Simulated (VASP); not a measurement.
# GeS: band structure

GeS, Pnma (no. 62), 8 atoms in the cell. TB-mBJ; PAW potentials Ge_d, S (PBE set).

What the run is for: bands; k points a path segment: 32; Route: KPOINTS_OPT.

## Input

INCAR.step1:
```
SYSTEM = GeS
ISMEAR   = 0              ! smearing method
SIGMA    = 0.03           ! smearing width, eV
LWAVE    = .TRUE.         ! write WAVECAR
LCHARG   = .FALSE.        ! write CHGCAR
NBANDS   = 68             ! bands
PREC     = Accurate       ! precision mode
LASPH    = .TRUE.         ! aspherical terms in the spheres
LREAL    = .FALSE.        ! projectors in reciprocal space
ALGO     = Normal         ! electronic algorithm
EDIFF    = 1E-7           ! SCF threshold, eV
NELM     = 120            ! most SCF steps
GGA_COMPAT= .FALSE.      
ENCUT    = 500            ! plane-wave cutoff, eV
EFERMI   = MIDGAP       
GGA      = PE             ! functional
KPAR     = 4             
```

INCAR.step2, as INCAR.step1 but for:
```
- LWAVE = .TRUE.
- GGA = PE
+ METAGGA = MBJ
+ LWAVE = .FALSE.
+ LMIXTAU = .TRUE.
+ ISTART = 1
```

KPOINTS:
```
Automatic mesh
0
Gamma
  3 8 7
  0 0 0
```

KPOINTS_OPT:
```
path GXSYGZURTZ,YT,UX,SR
32
line-mode
reciprocal
 0.0000000000  0.0000000000  0.0000000000  G
 0.0000000000  0.5000000000  0.0000000000  X

 0.0000000000  0.5000000000  0.0000000000  X
 0.0000000000  0.5000000000  0.5000000000  S

 0.0000000000  0.5000000000  0.5000000000  S
 0.0000000000  0.0000000000  0.5000000000  Y

 0.0000000000  0.0000000000  0.5000000000  Y
 0.0000000000  0.0000000000  0.0000000000  G

 0.0000000000  0.0000000000  0.0000000000  G
 0.5000000000  0.0000000000  0.0000000000  Z

 0.5000000000  0.0000000000  0.0000000000  Z
 0.5000000000  0.5000000000  0.0000000000  U

 0.5000000000  0.5000000000  0.0000000000  U
 0.5000000000  0.5000000000  0.5000000000  R

 0.5000000000  0.5000000000  0.5000000000  R
 0.5000000000  0.0000000000  0.5000000000  T

 0.5000000000  0.0000000000  0.5000000000  T
 0.5000000000  0.0000000000  0.0000000000  Z

 0.0000000000  0.0000000000  0.5000000000  Y
 0.5000000000  0.0000000000  0.5000000000  T

 0.5000000000  0.5000000000  0.0000000000  U
 0.0000000000  0.5000000000  0.0000000000  X

 0.0000000000  0.5000000000  0.5000000000  S
 0.5000000000  0.5000000000  0.5000000000  R
```

POSCAR:
```
GeS
1.0
   10.4810000000      0.0000000000      0.0000000000
    0.0000000000      3.6460000000      0.0000000000
    0.0000000000      0.0000000000      4.2990000000
Ge S
4 4
Direct
    0.8779000000      0.7500000000      0.8723000000
    0.6221000000      0.2500000000      0.3723000000
    0.3779000000      0.7500000000      0.6277000000
    0.1221000000      0.2500000000      0.1277000000
    0.1505000000      0.7500000000      0.4977000000
    0.3495000000      0.2500000000      0.9977000000
    0.6505000000      0.7500000000      0.0023000000
    0.8495000000      0.2500000000      0.5023000000
```

Commands (each step's output is kept before the next begins):
```
cat potpaw_PBE.64/Ge_d/POTCAR potpaw_PBE.64/S/POTCAR > POTCAR
cp INCAR.step1 INCAR
mpirun -np 4 vasp_std > vasp.out
cp INCAR.step2 INCAR
mpirun -np 4 vasp_std > vasp.out
```

## Result

- Smallest gap over path and mesh (eV): 1.563
- Fermi level (eV): 5.799

VASP 6.6.1 took 451 s on 4 cores (Intel Xeon 6975P-C (Granite Rapids)), a shared host.
